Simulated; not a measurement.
# SiO2 (P3_121): relaxation of cell and atoms with r2SCAN

Aim: the relaxation of cell and atoms of SiO2 with r2SCAN.

Everything below comes from runs of the program. Logs are shortened: lines on timing, memory, paths and dates and some standing lists are left out, and cuts for length are marked.

### Step 1. Starting point

Symmetry: P3_121, No. 152, trigonal system. Conventional cell: a = 4.915 Å, b = 4.915 Å, c = 5.431 Å, α = 90.00°, β = 90.00°, γ = 120.00°. Si (site symmetry 2) has 4 O at 1.61 to 1.62 Å as nearest neighbours. O (site symmetry 1) is surrounded by 2 Si at 1.61 to 1.62 Å.

The cell comes from a database or a generator and needn't be the stable form of this composition.

### Step 2. Relaxation of cell and atoms, r2SCAN

Contents of input.yaml:

```yaml
crystal:
  lattice:
    - [4.9149661767, 0.0, 0.0]
    - [-2.4574830884, 4.2564855678, 0.0]
    - [0.0, 0.0, 5.43130114]
  atoms:
    - { symbol: Si, position: [0.46891141, 0.0, 0.3333333333] }
    - { symbol: Si, position: [0.0, 0.46891141, 0.6666666667] }
    - { symbol: Si, position: [0.53108859, 0.53108859, 0.0] }
    - { symbol: O, position: [0.85582882, 0.58660571, 0.8817756867] }
    - { symbol: O, position: [0.73077689, 0.14417118, 0.5484423533] }
    - { symbol: O, position: [0.41339429, 0.26922311, 0.21510902] }
    - { symbol: O, position: [0.14417118, 0.73077689, 0.4515576467] }
    - { symbol: O, position: [0.58660571, 0.85582882, 0.1182243133] }
    - { symbol: O, position: [0.26922311, 0.41339429, 0.78489098] }
hamiltonian:
  xc: r2scan
  pseudopotentials: { kind: paw }
kpoints:
  mp_grid: { grid: [6, 6, 5] }
scf:
  occupations: { method: fermi_dirac, width: 0.05 }
output:
  forces: true
  stress: true
  eigenvalues: true
relax:
  f_tol: 0.01
  max_steps: 40
  cell: { stress_tol: 0.05 }
```

Potentials or basis: built-in PAW.

The run is started by

```console
dft run input.yaml --threads 4 --pin off --max-ram 11264MiB --backend cpu --events-out ev --progress --plain --runs-dir out
```

Standard output:

```text
Warning: RAYON_NUM_THREADS=4 ignored (pool sized by the plan → 4); use --threads N
Engine: dft, aarch64-unknown-linux-gnu
Pseudopotentials: kind: paw
Pseudopotential: Si, paw, valence charge 4, recommended cutoff 500 eV (meta_gga), Si.paw
Pseudopotential: O, paw, valence charge 6, recommended cutoff 500 eV (meta_gga), O.paw
Functional definition: r2SCAN
  parameter k0 = 0.174
  parameter k1 = 0.065
  parameter a1 = 4.9479
  exchange = r2scan_x(k0 = k0, k1 = k1, a1 = a1)
  correlation = r2scan_c
Crystal: 9 atoms, lattice volume = 113.625 Å³
Basis set: ecut = 500 eV, 2869 PW (Γ), exchange–correlation on 144×144×160 points (64 copies of the dense FFT grid, shifted against one another)
Bands: 33, of which v1, the nominal top of the filled ones, is band 24 counted from 1 (23 counted from 0)
Symmetry: 6 space group operations
Space group: P3121 (ITA 152), of the structure as read, at distance tolerance 4.8e-5 Å
k-points: 27 of 180 (time reversal used)
Non-local potential: Si, projectors of the file, l = 0: 2, l = 1: 2, l = 2: 2
Non-local potential: O, projectors of the file, l = 0: 2, l = 1: 2, l = 2: 1
PAW form: soft (Blöchl's): semilocal exchange-correlation on the pseudo side does not see the compensation charge
PAW frozen core: Si, regenerated for the run's functional (the file was generated under x = pbe(κ = 0.804, μ = 0.2195149727645171), c = pbe(β = 0.06672455060314922))
PAW frozen core: O, regenerated for the run's functional (the file was generated under x = pbe(κ = 0.804, μ = 0.2195149727645171), c = pbe(β = 0.06672455060314922))
PAW one-centre angular grid: Si, 302 points (default); XC on 160 Gauss nodes
PAW one-centre angular grid: O, 302 points (default); XC on 160 Gauss nodes
Initial density: superposition of atomic densities (neutral atoms: chi_scale 0, normalization atom), corrected by the library's trained network
Initial wavefunctions: pseudopotential atomic-orbital guess
Functional: x = r2scan, c = r2scan; τ floored in thin density (d = 2e-4 eV/Å³)
SCF iter   1: F=—  HF=-5340.039679 eV  |F-HF|=—  |Δ(HF+E_count)|=         —  Δρ=6.95e-3  dr2=5.54e-2  dr2_τ=7.87e-1  ethr=1.77e-3  ⟨swp⟩=7.0  Hψ=4918  notcnv=0  defer=27
preconditioner: auto → Resta (q_TF=auto, 2.363 Å⁻¹)  ε∞=2.8  [insulator: Δε(μ)=6.629 eV  Ē_g=18.193 eV  σ=0.050 eV  W_gap=1.00  n_scr=22 (ndim 8)  ℏωp=24.1 eV  f_vac=0.112  D(μ)=0.00/eV (n_scr^D=0)  ε∞_Penn≈2.8]
SCF iter   2: F=—  HF=-5340.292640 eV  |F-HF|=—  |Δ(HF+E_count)|=   2.53e-1  Δρ=4.70e-3  dr2=1.79e-2  dr2_τ=1.19e-3  ethr=1.15e-4  ⟨swp⟩=3.0  Hψ=2087  notcnv=0  defer=70
SCF iter   3: F=—  HF=-5340.289704 eV  |F-HF|=—  |Δ(HF+E_count)|=   2.94e-3  Δρ=5.59e-4  dr2=1.86e-4  dr2_τ=1.52e-4  ethr=3.74e-5  ⟨swp⟩=2.0  Hψ=1480  notcnv=0  defer=70
SCF iter   4: F=—  HF=-5340.289792 eV  |F-HF|=—  |Δ(HF+E_count)|=   8.79e-5  Δρ=2.20e-4  dr2=2.75e-5  dr2_τ=2.33e-6  ethr=3.87e-7  ⟨swp⟩=2.0  Hψ=1469  notcnv=0  defer=70
SCF iter   5: F=—  HF=-5340.289796 eV  |F-HF|=—  |Δ(HF+E_count)|=   3.79e-6  Δρ=8.59e-5  dr2=7.95e-6  dr2_τ=4.37e-7  ethr=5.73e-8  ⟨swp⟩=2.0  Hψ=1449  notcnv=0  defer=70
SCF iter   6: F=—  HF=-5340.289797 eV  |F-HF|=—  |Δ(HF+E_count)|=   6.17e-7  Δρ=4.60e-5  dr2=2.36e-6  dr2_τ=3.79e-8  ethr=1.66e-8  ⟨swp⟩=2.0  Hψ=1309  notcnv=0  defer=70
SCF iter   7: F=-5340.289797 eV  HF=-5340.289797 eV  |F-HF|=1.13e-8  |Δ(HF+E_count)|=   8.13e-8  Δρ=7.89e-6  dr2=6.60e-8  dr2_τ=1.85e-9  ethr=2.08e-10  ⟨swp⟩=10.9  Hψ=5007  notcnv=0
SCF 1 converged in 7 iterations: F = -5340.289797 eV  dr2 = 6.60e-8
relax step   1: F+E_penalty+E_count = -5340.28979672 eV  Δ(F+E_penalty+E_count) = +0.000e0 eV  max|allowed force component| = 1.513e-2 eV/Å  Δτ_max = 0.0000 Å  P = +0.016 GPa  Ω = 113.625 Å³  (7 SCF iters, dr2 threshold 1.00e-7 eV, accepted)
Crystal: 9 atoms, lattice volume = 113.620 Å³
Initial density: handed on by an earlier stage of this run
Initial wavefunctions: those handed on with the density
iter 1 solved again at ethr=3.09e-8 eV; its pass at ethr=3.10e-3 eV (dr2=1.48e-5 eV) is discarded
SCF iter   1: F=—  HF=-5340.289985 eV  |F-HF|=—  |Δ(HF+E_count)|=         —  Δρ=1.45e-4  dr2=1.53e-5  dr2_τ=1.05e-4  ethr=3.09e-8  ⟨swp⟩=3.1  Hψ=4399  notcnv=0
preconditioner: auto → Resta (q_TF=auto, 2.363 Å⁻¹)  ε∞=2.8  [insulator: Δε(μ)=6.600 eV  Ē_g=18.118 eV  σ=0.050 eV  W_gap=1.00  n_scr=22 (ndim 8)  ℏωp=24.1 eV  f_vac=0.111  D(μ)=0.00/eV (n_scr^D=0)  ε∞_Penn≈2.8]
[... 16 lines left out ...]
Initial wavefunctions: pseudopotential atomic-orbital guess (no wavefunctions were taken with the density)
iter 1 solved again at ethr=1.04e-7 eV; its pass at ethr=3.10e-3 eV (dr2=5.01e-5 eV) is discarded
SCF iter   1: F=—  HF=-5340.290122 eV  |F-HF|=—  |Δ(HF+E_count)|=         —  Δρ=5.95e-5  dr2=9.38e-8  dr2_τ=4.31e-8  ethr=1.04e-7  ⟨swp⟩=3.4  Hψ=7512  notcnv=0
preconditioner: auto → Resta (q_TF=auto, 2.363 Å⁻¹)  ε∞=2.8  [insulator: Δε(μ)=6.598 eV  Ē_g=18.118 eV  σ=0.050 eV  W_gap=1.00  n_scr=22 (ndim 8)  ℏωp=24.1 eV  f_vac=0.111  D(μ)=0.00/eV (n_scr^D=0)  ε∞_Penn≈2.8]
SCF iter   2: F=—  HF=-5340.290169 eV  |F-HF|=—  |Δ(HF+E_count)|=   4.70e-5  Δρ=2.99e-5  dr2=2.04e-8  dr2_τ=5.75e-7  ethr=1.95e-10  ⟨swp⟩=2.9  Hψ=1662  notcnv=0
SCF iter   3: F=—  HF=-5340.290172 eV  |F-HF|=—  |Δ(HF+E_count)|=   2.86e-6  Δρ=2.58e-6  dr2=3.64e-10  dr2_τ=4.20e-9  ethr=4.25e-11  ⟨swp⟩=2.0  Hψ=1538  notcnv=0
SCF iter   4: F=-5340.290172 eV  HF=-5340.290172 eV  |F-HF|=2.09e-11  |Δ(HF+E_count)|=   2.06e-8  Δρ=1.86e-7  dr2=2.37e-11  dr2_τ=6.08e-12  ethr=1.00e-12  ⟨swp⟩=7.8  Hψ=3888  notcnv=0
SCF 4 converged in 4 iterations: F = -5340.290172 eV  dr2 = 2.37e-11
relax step   4: F+E_penalty+E_count = -5340.29017201 eV  Δ(F+E_penalty+E_count) = +2.626e-5 eV  max|allowed force component| = 2.469e-3 eV/Å  Δτ_max = 0.0000 Å  P = +0.004 GPa  Ω = 113.588 Å³  stress off target by 8.52e-3 GPa  SCF on the basis re-selected at this cell (its energy is not comparable with the rows above)  (4 SCF iters)
basis re-selected at this cell: Δ(F+E_penalty+E_count) = +2.626e-5 eV, ΔP = +0.001 GPa vs the last step (what re-selecting the basis moved, of the pressure what is left beyond the Pulay correction that the steps carried, after the strain that the cell walked since its last selection, with what the two solves' SCF thresholds leave and, on support functions, any second-order correction that the steps lacked; it is no measure of the basis error at this ecutwfc). This SCF's stress stands 8.52e-3 GPa from its target on what of the cell is left free (relax.cell.stress_tol is 5.00e-2 GPa) and its largest allowed force component is 2.47e-3 eV/Å (relax.f_tol is 1.00e-2 eV/Å): within both
SCF converged after 4 iterations
Free energy (F): -5340.290172 eV
Harris-Foulkes:  -5340.290172 eV  (|F-HF|=2.09e-11)
Internal energy: -5340.290172 eV  (E = F + TS)
E sigma→0 (E₀):  -5340.290172 eV
Fermi energy:    5.424296 eV
--- Per-component energies (eV) ---
  E_band       = -241.941743
  E_kinetic    = 1215.421593
  E_local      = -2954.388914  (includes V_loc(G=0)·N_el)
  E_nonlocal   = 353.927586
  E_hartree    = 1063.207238
  E_xc         = -600.439402
  E_vxc        = -794.687537  (∫ρ·V_xc dr)
  E_paw        = -2525.587886  (= ΣΔE_a)
  E_vpaw       = -238.530825  (= ΣTr[D̂ρ^β])
  E_aug_tail   = 0.006446  (compensation charges beyond the density's cutoff)
  E_vtau       = 49.895323  (kinetic-family band-sum trace: ∫τ·v_τ [+ j·A + Jᵃ·Aᵃ] dr)
  E_ewald      = -1892.015888
  E_core_change = -0.420944  (= ΣΔE_core)
  E_smearing   = -0.000000  (= −TS)
  E_closure    = -0.000000  (closes the sum)
  Σ components = -5340.290172   (vs F -5340.290172, Δ=0.00e0)
--- Forces (eV/Å), atoms counted from 1 ---
  atom   1  Si    -0.00011734    -0.00000000     0.00000000
  atom   2  Si     0.00005867    -0.00010162    -0.00000000
  atom   3  Si     0.00005867     0.00010162     0.00000000
  atom   4  O     -0.00054840     0.00246858     0.00090130
  atom   5  O      0.00241205    -0.00075936     0.00090130
  atom   6  O     -0.00186365    -0.00170922     0.00090130
  atom   7  O     -0.00186365     0.00170922    -0.00090130
  atom   8  O      0.00241205     0.00075936    -0.00090130
  atom   9  O     -0.00054840    -0.00246858    -0.00090130
  max |Σ_I F_I| component: 2.75e-17 eV/Å
--- Stress (GPa, compression-positive) ---
        0.001627       0.000000       0.000000
        0.000000       0.001627      -0.000000
        0.000000      -0.000000       0.008520
  P = ⅓ Tr σ = 0.0039 GPa (0.039 kbar)
--- Band table (eV; the first three rows and the last of 27) ---
  k-point 0: bands = ["-18.3255", "-16.8218", "-16.8218", "-16.1985", "-16.1734", "-16.1734", "-6.2428", "-6.2428", "-3.4258", "-3.3889", "-3.2199", "-3.2199", "-0.9270", "-0.9270", "-0.6930", "-0.4258", "0.5544", "0.5544", "0.5819", "1.0210", "1.0210", "1.3265", "1.7366", "1.7366", "8.6395", "12.1263", "12.1263", "12.6524", "12.6524", "13.9733", "14.6235", "15.2434", "15.6341"]
  k-point 1: bands = ["-18.2475", "-17.2552", "-16.4567", "-16.1982", "-16.1855", "-16.1600", "-6.9032", "-5.4225", "-3.5834", "-3.4639", "-3.4269", "-2.9128", "-1.0116", "-0.7365", "-0.6373", "-0.2954", "0.3708", "0.4738", "0.5532", "0.6471", "1.0028", "1.4289", "1.7748", "1.9188", "9.0405", "12.0461", "12.0799", "12.1688", "13.0363", "13.9327", "14.2076", "15.2495", "15.3397"]
  k-point 2: bands = ["-18.0223", "-17.6766", "-16.2444", "-16.1968", "-16.1932", "-16.1510", "-7.2724", "-4.6071", "-3.9634", "-3.5836", "-3.5545", "-2.6707", "-0.8536", "-0.6356", "-0.5865", "-0.0857", "0.1250", "0.1860", "0.3252", "0.5287", "0.8448", "1.6792", "1.9083", "1.9289", "10.0438", "11.2329", "11.8425", "12.3444", "13.0861", "13.4765", "14.4206", "14.8095", "14.8325"]
  k-point 26: bands = ["-17.7387", "-17.2291", "-17.0175", "-16.2824", "-16.2401", "-16.2126", "-5.9385", "-5.4504", "-4.5572", "-3.2355", "-2.9894", "-2.9677", "-1.2479", "-0.8091", "-0.7814", "0.0389", "0.0743", "0.0949", "0.9568", "0.9662", "1.1305", "1.3633", "1.4083", "1.6019", "11.9266", "12.3115", "12.6095", "12.9974", "13.0042", "13.0244", "13.9341", "14.0500", "14.5781"]
--- Relaxed structure (3 steps of the walk, 3 accepted, 1 SCFs on fresh bases) ---
  F+E_penalty+E_count = -5340.29017201 eV   max|allowed force component| = 2.469e-3 eV/Å   (the final SCF, on the basis selected at the relaxed cell)
  cell:  # Å, volume = 113.5882 Å³
    - [4.920926935190999, 2.8902523782112786e-11, -2.418446125451546e-19]
    - [-2.46046346762053, 4.2616477360280545, 2.4184461254351365e-19]
    - [-2.6725126330372907e-19, 1.5429758880548895e-19, 5.416375447544572]
  atoms:
    - { symbol: Si, position: [0.4689876208666007, 7.903582638003515e-21, 0.3333333333333333] }
    - { symbol: Si, position: [5.553528862260925e-17, 0.4689876208666007, 0.6666666666666666] }
    - { symbol: Si, position: [0.5310123791333994, 0.5310123791333993, 2.2180119449817864e-21] }
    - { symbol: O, position: [0.855783243900111, 0.5867707537913239, 0.8820589824052943] }
    - { symbol: O, position: [0.7309875098912134, 0.14421675609988946, 0.5487256490719612] }
    - { symbol: O, position: [0.41322924620867607, 0.26901249010878653, 0.21539231573862783] }
    - { symbol: O, position: [0.14421675609988951, 0.7309875098912133, 0.4512743509280388] }
    - { symbol: O, position: [0.5867707537913242, 0.8557832439001106, 0.1179410175947055] }
    - { symbol: O, position: [0.26901249010878664, 0.413229246208676, 0.7846076842613724] }
```

It took 22 s on 4 threads of Arm Neoverse V2, shared host; peak memory 0.6 GiB.

Results:

```yaml
Free_energy: -5340.2902 eV
Relaxed_volume: 12.62 Å³/atom
Relaxed_cell: a = 4.921 Å, b = 4.921 Å, c = 5.416 Å, α = 90.00°, β = 90.00°, γ = 120.00°
Space_group_after_relaxing_to_0.05_Å: P3_121 (No. 152)
Energy_gained_by_relaxing: 0.0 meV/atom
Ionic_steps: 4
Pressure_after_relaxing: 0.0 GPa
Band_gap_on_the_k_mesh: 6.60 eV, indirect (least direct gap 6.90 eV)
```

Forces in eV/Å, atoms in the order of the input:
```
Si   0.000  0.000  0.000
Si   0.000  0.000  0.000
Si   0.000  0.000  0.000
O   -0.001  0.002  0.001
O    0.002 -0.001  0.001
O   -0.002 -0.002  0.001
O   -0.002  0.002 -0.001
O    0.002  0.001 -0.001
O   -0.001 -0.002 -0.001
```

The path:
```
step  energy change (eV)  largest force (eV/Å)  volume (Å³)
   1              0.0000                0.0181       113.63
   2             -0.0002                0.0131       113.62
   3             -0.0004                0.0027       113.59
   4             -0.0004                0.0027       113.59
```

Final structure:
```yaml
crystal:
  lattice:
    - [4.92093, 0.00000, 0.00000]
    - [-2.46046, 4.26165, 0.00000]
    - [0.00000, 0.00000, 5.41638]
  atoms:
    - { symbol: Si, position: [0.46899, 0.00000, 0.33333] }
    - { symbol: Si, position: [0.00000, 0.46899, 0.66667] }
    - { symbol: Si, position: [0.53101, 0.53101, 0.00000] }
    - { symbol: O, position: [0.85578, 0.58677, 0.88206] }
    - { symbol: O, position: [0.73099, 0.14422, 0.54873] }
    - { symbol: O, position: [0.41323, 0.26901, 0.21539] }
    - { symbol: O, position: [0.14422, 0.73099, 0.45127] }
    - { symbol: O, position: [0.58677, 0.85578, 0.11794] }
    - { symbol: O, position: [0.26901, 0.41323, 0.78461] }
```

Levels at points of the mesh, in eV from the valence-band top:
```csv
k point,band 22,band 23,band 24,band 25,band 26,band 27
"(0.00, 0.00, 0.00)",-0.71,-0.30,-0.30,6.60,10.09,10.09
"(0.00, -0.50, 0.00)",-0.78,-0.27,-0.04,8.97,9.70,10.50
```

Caveat: odd divisions of the mesh miss points on the zone boundary, where band edges often lie, so the gap on the mesh can be too wide; the plane-wave basis is chosen anew once the cell has moved, so the energies of steps on either side of that aren't comparable; the PAW data sets come from PBE, with cores solved anew for the run's functional, which leaves a small shift of forces and pressure.
